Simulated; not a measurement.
# Relaxation of YSi2Ru2, part 2 of 2

Wanted: the geometry at rest of YSi2Ru2 (a database structure at a slightly changed volume), relaxing cell and atoms, and its electronic structure there.

DFT, PBE, no spin polarisation, plane waves, PAW. Relaxing cell and atoms. Earlier steps stand in the parts before.

## 3. More of the same log: semilocal partner

The COD entry's cell or inner coordinates are ideal or old and differ from later refinements, so a difference from it is no clean test against experiment.

Output, continued:

```text
relax step   4: F+E_penalty+E_count = -16882.21178879 eV  Δ(F+E_penalty+E_count) = -4.175e-4 eV  max|allowed force component| = 5.116e-3 eV/Å  Δτ_max = 0.0051 Å  P = -0.285 GPa  Ω = 83.873 Å³  energy of the carried Pulay correction = -2.207e-4 eV  (6 SCF iters, dr2 threshold 5.00e-7 eV, accepted)
Crystal: 5 atoms, lattice volume = 83.722 Å³
iter 1 solved again at ethr=3.97e-7 eV; its pass at ethr=3.10e-3 eV (dr2=2.02e-4 eV) is discarded
SCF iter   1: F=—  HF=-16882.211976 eV  |F-HF|=—  |Δ(HF+E_count)|=         —  Δρ=3.48e-4  dr2=2.13e-4  ethr=3.97e-7  ⟨swp⟩=3.0  Hψ=5793  notcnv=0
preconditioner: auto → Kerker (q_TF=auto, 2.512 Å⁻¹)  [metal: Δε(μ)=0.032 eV  Ē_g=9.154 eV  σ=0.100 eV  W_gap=0.08  n_scr=30 (ndim 8)  ℏωp=23.3 eV  f_vac=0.000  D(μ)=2.30/eV (n_scr^D=14)]
SCF iter   2: F=—  HF=-16882.211965 eV  |F-HF|=—  |Δ(HF+E_count)|=   1.08e-5  Δρ=1.37e-4  dr2=3.74e-5  ethr=3.97e-7  ⟨swp⟩=1.0  Hψ=1240  notcnv=0
SCF iter   3: F=—  HF=-16882.211960 eV  |F-HF|=—  |Δ(HF+E_count)|=   5.76e-6  Δρ=3.37e-5  dr2=2.26e-6  ethr=7.33e-8  ⟨swp⟩=1.3  Hψ=1261  notcnv=0
iter 4 did not close the SCF: its close was put off for the readings that it lacked (scf_convergence_deferred on its scf_iter line)
SCF iter   4: F=-16882.211959 eV  HF=-16882.211959 eV  |F-HF|=3.00e-8  |Δ(HF+E_count)|=   4.30e-7  Δρ=7.77e-6  dr2=5.51e-8  ethr=4.43e-9  ⟨swp⟩=2.2  Hψ=1632  notcnv=0
iter 5 did not close the SCF: its close was put off for the readings that it lacked (scf_convergence_deferred on its scf_iter line)
SCF iter   5: F=-16882.211959 eV  HF=-16882.211959 eV  |F-HF|=5.50e-9  |Δ(HF+E_count)|=   1.29e-8  Δρ=2.67e-6  dr2=6.79e-9  ethr=1.08e-10  ⟨swp⟩=2.0  Hψ=2266  notcnv=0
SCF iter   6: F=-16882.211959 eV  HF=-16882.211959 eV  |F-HF|=3.64e-12  |Δ(HF+E_count)|=  7.93e-10  Δρ=3.82e-7  dr2=8.93e-11  ethr=1.33e-11  ⟨swp⟩=4.9  Hψ=6514  notcnv=0
SCF 5 converged in 6 iterations: F = -16882.211959 eV  dr2 = 8.93e-11
relax step   5: F+E_penalty+E_count = -16882.21195926 eV  Δ(F+E_penalty+E_count) = -1.705e-4 eV  max|allowed force component| = 4.136e-5 eV/Å  Δτ_max = 0.0007 Å  P = -0.002 GPa  Ω = 83.722 Å³  energy of the carried Pulay correction = -1.844e-4 eV  (6 SCF iters, dr2 threshold 2.38e-7 eV, accepted)
Initial wavefunctions: pseudopotential atomic-orbital guess (no wavefunctions were taken with the density)
iter 1 solved again at ethr=1.18e-7 eV; its pass at ethr=3.10e-3 eV (dr2=6.01e-5 eV) is discarded
SCF iter   1: F=—  HF=-16882.212133 eV  |F-HF|=—  |Δ(HF+E_count)|=         —  Δρ=1.70e-5  dr2=3.90e-8  ethr=1.18e-7  ⟨swp⟩=3.0  Hψ=8574  notcnv=0
preconditioner: auto → Kerker (q_TF=auto, 2.512 Å⁻¹)  [metal: Δε(μ)=0.029 eV  Ē_g=9.154 eV  σ=0.100 eV  W_gap=0.07  n_scr=30 (ndim 8)  ℏωp=23.3 eV  f_vac=0.000  D(μ)=2.30/eV (n_scr^D=14)]
SCF iter   2: F=—  HF=-16882.212146 eV  |F-HF|=—  |Δ(HF+E_count)|=   1.34e-5  Δρ=8.76e-6  dr2=9.44e-9  ethr=7.65e-11  ⟨swp⟩=2.1  Hψ=1848  notcnv=0
SCF iter   3: F=—  HF=-16882.212146 eV  |F-HF|=—  |Δ(HF+E_count)|=   1.49e-8  Δρ=7.38e-7  dr2=7.98e-11  ethr=1.85e-11  ⟨swp⟩=2.0  Hψ=2234  notcnv=0
iter 4 did not close the SCF: its close was put off for the readings that it lacked (scf_convergence_deferred on its scf_iter line)
SCF iter   4: F=-16882.212146 eV  HF=-16882.212146 eV  |F-HF|=0.00e0  |Δ(HF+E_count)|=  1.38e-10  Δρ=7.85e-8  dr2=3.53e-12  ethr=1.00e-12  ⟨swp⟩=1.0  Hψ=1240  notcnv=0
iter 5 did not close the SCF: its close was put off for the readings that it lacked (scf_convergence_deferred on its scf_iter line)
SCF iter   5: F=-16882.212146 eV  HF=-16882.212146 eV  |F-HF|=0.00e0  |Δ(HF+E_count)|=    0.00e0  Δρ=2.12e-8  dr2=2.91e-13  ethr=1.00e-12  ⟨swp⟩=1.0  Hψ=1240  notcnv=0
iter 6 did not close the SCF: its close was put off for the readings that it lacked (scf_convergence_deferred on its scf_iter line)
SCF iter   6: F=-16882.212146 eV  HF=-16882.212146 eV  |F-HF|=0.00e0  |Δ(HF+E_count)|=  3.64e-12  Δρ=5.86e-9  dr2=2.40e-14  ethr=1.00e-12  ⟨swp⟩=1.0  Hψ=1240  notcnv=0
iter 7 did not close the SCF: its close was put off for the readings that it lacked (scf_convergence_deferred on its scf_iter line)
SCF iter   7: F=-16882.212146 eV  HF=-16882.212146 eV  |F-HF|=3.64e-12  |Δ(HF+E_count)|=  7.28e-12  Δρ=2.91e-9  dr2=8.96e-15  ethr=1.00e-12  ⟨swp⟩=1.0  Hψ=1240  notcnv=0
SCF iter   8: F=-16882.212146 eV  HF=-16882.212146 eV  |F-HF|=0.00e0  |Δ(HF+E_count)|=  3.64e-12  Δρ=7.58e-10  dr2=3.22e-16  ethr=1.00e-12  ⟨swp⟩=2.0  Hψ=3661  notcnv=0
SCF 6 converged in 8 iterations: F = -16882.212146 eV  dr2 = 3.22e-16
relax step   6: F+E_penalty+E_count = -16882.21214633 eV  Δ(F+E_penalty+E_count) = -1.871e-4 eV  max|allowed force component| = 8.910e-5 eV/Å  Δτ_max = 0.0000 Å  P = -0.002 GPa  Ω = 83.722 Å³  stress off target by 1.94e-3 GPa  SCF on the basis re-selected at this cell (its energy is not comparable with the rows above)  (8 SCF iters)
basis re-selected at this cell: Δ(F+E_penalty+E_count) = -1.871e-4 eV, ΔP = +0.000 GPa vs the last step (what re-selecting the basis moved, of the pressure what is left beyond the Pulay correction that the steps carried, after the strain that the cell walked since its last selection, with what the two solves' SCF thresholds leave and, on support functions, any second-order correction that the steps lacked; it is no measure of the basis error at this ecutwfc). This SCF's stress stands 1.94e-3 GPa from its target on what of the cell is left free (relax.cell.stress_tol is 5.00e-2 GPa) and its largest allowed force component is 8.91e-5 eV/Å (relax.f_tol is 1.00e-2 eV/Å): within both
SCF converged after 8 iterations
Free energy (F): -16882.212146 eV
Harris-Foulkes:  -16882.212146 eV  (|F-HF|=0.00e0)
Internal energy: -16882.134300 eV  (E = F + TS)
E sigma→0 (E₀):  -16882.173223 eV
Entropy (-TS):   -0.077847 eV (-15.569 meV/atom)
Fermi energy:    14.490946 eV
--- Per-component energies (eV) ---
  E_band       = -363.474708
  E_kinetic    = 1424.823774
  E_local      = -4631.311896  (includes V_loc(G=0)·N_el)
  E_nonlocal   = 788.212168
  E_hartree    = 1667.661361
  E_xc         = -669.520474
  E_vxc        = -777.284705  (∫ρ·V_xc dr)
  E_paw        = -10773.492429  (= ΣΔE_a)
  E_vpaw       = -503.236455  (= ΣTr[D̂ρ^β])
  E_aug_tail   = -0.000318  (compensation charges beyond the density's cutoff)
  E_ewald      = -4688.506486
  E_smearing   = -0.077847  (= −TS)
  E_closure    = 0.000000  (closes the sum)
  Σ components = -16882.212146   (vs F -16882.212146, Δ=0.00e0)
--- Forces (eV/Å), atoms counted from 1 ---
  atom   1  Y     -0.00000000     0.00000000     0.00000000
  atom   2  Ru     0.00000000     0.00000000    -0.00000000
  atom   3  Ru     0.00000000     0.00000000     0.00000000
  atom   4  Si     0.00000000     0.00000000    -0.00008910
  atom   5  Si     0.00000000     0.00000000     0.00008910
  max |Σ_I F_I| component: 8.33e-17 eV/Å
--- Stress (GPa, compression-positive) ---
       -0.001471       0.000000       0.000000
        0.000000      -0.001471       0.000000
        0.000000       0.000000      -0.001940
  P = ⅓ Tr σ = -0.0016 GPa (-0.016 kbar)
--- Band table (eV; the first three rows and the last of 40) ---
  k-point 0: bands = ["-57.5639", "-57.5269", "-27.8933", "-27.7519", "-27.7519", "-27.5429", "-27.5429", "-27.5367", "-27.4865", "-7.9121", "-7.9121", "-7.8345", "4.2285", "7.2198", "8.9724", "10.6052", "10.6052", "10.7808", "12.5049", "12.8521", "12.8521", "13.7063", "14.0066", "14.1481", "14.1481", "14.2822", "14.5613", "15.9182", "17.5084", "17.7259", "17.7259"]
  k-point 1: bands = ["-57.5639", "-57.5269", "-27.8983", "-27.7520", "-27.7520", "-27.5429", "-27.5429", "-27.5315", "-27.4864", "-7.9115", "-7.9115", "-7.8382", "4.3556", "6.9669", "9.1149", "10.6036", "10.6036", "10.7953", "12.2601", "12.7419", "12.7419", "13.1151", "14.2602", "14.2602", "14.2808", "14.3905", "15.2134", "15.9182", "17.4055", "18.0106", "18.0106"]
  k-point 2: bands = ["-57.5639", "-57.5269", "-27.9090", "-27.7520", "-27.7520", "-27.5429", "-27.5429", "-27.5203", "-27.4862", "-7.9104", "-7.9104", "-7.8464", "4.7107", "6.4514", "9.2195", "10.6064", "10.6064", "10.8286", "11.9516", "12.5018", "12.5018", "12.5184", "14.4021", "14.5570", "14.5570", "14.9295", "15.9180", "16.2097", "17.1882", "18.2626", "18.6482"]
  k-point 39: bands = ["-57.5461", "-57.5443", "-27.9116", "-27.7813", "-27.7465", "-27.5329", "-27.5224", "-27.5112", "-27.5094", "-7.9795", "-7.9701", "-7.8267", "5.7129", "7.8565", "9.3130", "9.6203", "11.5539", "11.5551", "11.6519", "11.8499", "12.5329", "12.6232", "12.8176", "13.4546", "13.9102", "14.0054", "14.0468", "16.2077", "16.4669", "18.3487", "18.7480"]
--- Relaxed structure (5 steps of the walk, 5 accepted, 1 SCFs on fresh bases) ---
  F+E_penalty+E_count = -16882.21214633 eV   max|allowed force component| = 8.910e-5 eV/Å   (the final SCF, on the basis selected at the relaxed cell)
  cell:  # Å, volume = 83.7223 Å³
    - [0.0, 4.175315355018079, 0.0]
    - [4.175315355018079, 0.0, 0.0]
    - [2.0876576775090396, 2.0876576775090396, -4.8024479091556165]
  atoms:
    - { symbol: Y, position: [-5.443389999563226e-20, -5.44338999956323e-20, 1.0886779999126453e-19] }
    - { symbol: Ru, position: [0.75, 0.25, 0.49999999999999994] }
    - { symbol: Ru, position: [0.25, 0.75, 0.49999999999999994] }
    - { symbol: Si, position: [0.3685840774749828, 0.3685840774749828, 0.2628318450500344] }
    - { symbol: Si, position: [0.6314159225250172, 0.6314159225250172, 0.7371681549499656] }
--- Löwdin populations: 5 sites ---
  site symbol       q [e]
     0      Y     10.4306
     1     Ru     16.0224
     2     Ru     16.0224
     3     Si      4.0856
     4     Si      4.0856
  spilling = 0.006930 (of n_electrons = 51.000000)
--- Bader charges: 5 sites ---
  site symbol  charge [e]  shift [e]
     0      Y      1.7171     0.0000
     1     Ru     -1.0153     0.0073
     2     Ru     -1.0153     0.0073
     3     Si      0.1568     0.0073
     4     Si      0.1568     0.0073
  estimated error of the sums over rays = 9.7e-4 e
```

Run time: 28 s. Hardware: 2 threads of an x86-64 CPU, shared host; peak memory 0.47 GiB.

Relaxation path:

| step | energy from step 1 (eV/cell) | largest force component (eV/Å) | pressure (GPa) | volume (Å³) |
| --- | --- | --- | --- | --- |
| 1 | 0.0000 | 1.0197 | -0.13 | 82.96 |
| 2 | -0.0476 | 0.4240 | -0.26 | 83.43 |
| 3 | -0.0589 | 0.0344 | 0.51 | 83.41 |
| 4 | -0.0594 | 0.0051 | -0.29 | 83.87 |
| 5 | -0.0595 | 0.0000 | 0.00 | 83.72 |
| 6 | -0.0597 | 0.0001 | 0.00 | 83.72 |

Step 1 is the start. Step 6 repeats the geometry before on a plane-wave basis chosen anew for that cell, so the energy can jump there without any move; the table keeps such jumps.

| input's cell | before | after | change |
| --- | --- | --- | --- |
| a (Å) | 4.166 | 4.175 | +0.2 % |
| b (Å) | 4.166 | 4.175 | +0.2 % |
| c (Å) | 5.615 | 5.637 | +0.4 % |
| α (°) | 68.23 | 68.26 | +0.04° |
| β (°) | 68.23 | 68.26 | +0.04° |
| volume (Å³/atom) | 16.59 | 16.74 | +0.9 % |

The largest move, 0.06 Å, apart from the change of the cell, is shared by several atoms, Si4 among them.

## 4. States by energy

Counts of states in windows (eV from the Fermi level; tetrahedra), total and projected:

| from | to | total | Ru d | Si s | Si p | Y d |
| --- | --- | --- | --- | --- | --- | --- |
| -8.0 | -7.0 | 1.47 | 0.32 | 0.69 | 0.16 | 0.11 |
| -7.0 | -6.0 | 0.35 | 0.08 | 0.20 | 0.03 | 0.02 |
| -6.0 | -5.0 | 0.56 | 0.22 | 0.01 | 0.24 | 0.03 |
| -5.0 | -4.0 | 3.13 | 1.29 | 0.05 | 1.24 | 0.16 |
| -4.0 | -3.0 | 4.25 | 2.44 | 0.03 | 1.27 | 0.30 |
| -3.0 | -2.0 | 5.34 | 3.52 | 0.09 | 1.15 | 0.32 |
| -2.0 | -1.0 | 5.80 | 4.33 | 0.07 | 0.72 | 0.43 |
| -1.0 | 0.0 | 3.84 | 2.68 | 0.06 | 0.47 | 0.44 |
| 0.0 | 1.0 | 1.92 | 0.79 | 0.05 | 0.31 | 0.56 |
| 1.0 | 2.0 | 2.56 | 1.23 | 0.03 | 0.41 | 0.69 |

The bands computed are complete only to about 3.2 eV above the Fermi level.

## 5. How the electrons are shared

By element, from the tables in the log (a charge is positive for electrons lost): Löwdin charges also hold the electrons that the projection spills.

| element | atoms | Bader charge (e) | Bader volume (Å³) | Löwdin charge (e) |
| --- | --- | --- | --- | --- |
| Y | 1 | +1.72 | 15.2 | +0.57 |
| Ru | 2 | -1.02 | 19.6 | -0.02 |
| Si | 2 | +0.16 | 14.6 | -0.09 |

The Löwdin projection spills 0.7 % of the electrons and depends on the orbitals chosen; where it disagrees with Bader's partition, neither is an observable.

## 6. Real-space fields

Maps in the plane spanned by a and b at height 0.000 along c (axes of the input's cell), one cell: a runs left to right (13 points from zero), b bottom to top (13 points), 90° apart. These are the smooth PAW fields, not the true ones near the nuclei.

Valence density. Ten steps from '0' (0.07 e/Å³) to '9' (3.71 e/Å³), finer at the low end (step k begins (100^(k/10) - 1)/99 of the way up):
```
9985100001589
9863101101368
6531112211135
2111223322111
0001234432100
0012344443210
0012344443210
0001234432100
2111223322111
6531112211135
9863101101368
9985100001589
9996200002699
```

ELF. Values, 13 rows by 13 columns:
```
0.69 0.81 0.84 0.46 0.06 0.08 0.16 0.16 0.08 0.06 0.46 0.84 0.81
0.86 0.84 0.67 0.15 0.05 0.14 0.21 0.21 0.14 0.05 0.15 0.67 0.84
0.60 0.46 0.15 0.05 0.11 0.26 0.35 0.35 0.26 0.11 0.05 0.15 0.46
0.08 0.06 0.05 0.11 0.28 0.46 0.56 0.56 0.46 0.28 0.11 0.05 0.06
0.08 0.08 0.14 0.26 0.46 0.65 0.74 0.74 0.65 0.46 0.26 0.14 0.08
0.14 0.16 0.21 0.35 0.56 0.74 0.83 0.83 0.74 0.56 0.35 0.21 0.16
0.14 0.16 0.21 0.35 0.56 0.74 0.83 0.83 0.74 0.56 0.35 0.21 0.16
0.08 0.08 0.14 0.26 0.46 0.65 0.74 0.74 0.65 0.46 0.26 0.14 0.08
0.08 0.06 0.05 0.11 0.28 0.46 0.56 0.56 0.46 0.28 0.11 0.05 0.06
0.60 0.46 0.15 0.05 0.11 0.26 0.35 0.35 0.26 0.11 0.05 0.15 0.46
0.86 0.84 0.67 0.15 0.05 0.14 0.21 0.21 0.14 0.05 0.15 0.67 0.84
0.69 0.81 0.84 0.46 0.06 0.08 0.16 0.16 0.08 0.06 0.46 0.84 0.81
0.33 0.69 0.86 0.60 0.08 0.08 0.14 0.14 0.08 0.08 0.60 0.86 0.69
```

Atoms within 0.2 Å of the plane, in fractions of a and b: Y at (1.00, 1.00).

Scans along the contacts give these minima of the density:

| contact | length (Å) | minimum at (fraction) | density (e/Å³) | ELF |
| --- | --- | --- | --- | --- |
| Ru2–Si4 | 2.378 | none clear | – | – |
| Si4–Si5 | 2.525 | none clear | – | – |

## 7. Results

The summary covers parts 1 to 2.

```
                                                 quantity                                                                      value
                                                    moves                                                                          4
                                            energy gained                                                              11.9 meV/atom
                                             largest move                                                                0.06 Å (Si)
                     space group (0.01 Å), before / after                                                            I4/mmm / I4/mmm
                                                     cell  a = 4.175 Å, b = 4.175 Å, c = 5.637 Å, α = 68.26°, β = 68.26°, γ = 90.00°
                                                   volume                                                     16.74 Å³/atom (+0.9 %)
                                      pressure at the end                                                                   0.00 GPa
           formation energy (elements from separate runs)                                                              -0.90 eV/atom
                                                character                                                                      metal
density of states, mean within 0.25 eV of the Fermi level                                                        2.6 per eV per cell
                                            Bader charges                                              Y +1.72, Ru -1.02, Si +0.16 e
```

In words: The volume grew by 0.9 %, and the largest move of an atom is 0.06 Å apart from the change of the cell; the energy fell by 11.9 meV per atom. The run held to 16 symmetry operations, so a lower structure without them is not ruled out. Bands cross the Fermi level: a metal; within 0.25 eV of the Fermi level the density of states averages 2.6 per eV per cell, mostly Ru d (47 %), Y d (26 %) and Si p (15 %). By Bader's partition Y gives up most (+1.72 e) and Ru takes most (-1.02 e). Set against separate runs on the elements (Y hcp, Ru hcp, Si diamond), it forms at -0.90 eV per atom, so it holds against falling apart into elements.

Measured lattice constant c of YSi2Ru2: 9.546 Å (quoted in “Revealing the intrinsic electronic structure and complex fermiology of YRu2Si2 using angle-resolved photoemission spectroscopy”, 2023, arxiv:2304.07871). This calculation gives 9.605 Å (+0.6 %). The calculation has no thermal expansion or zero-point motion, which count for tenths of a per cent.
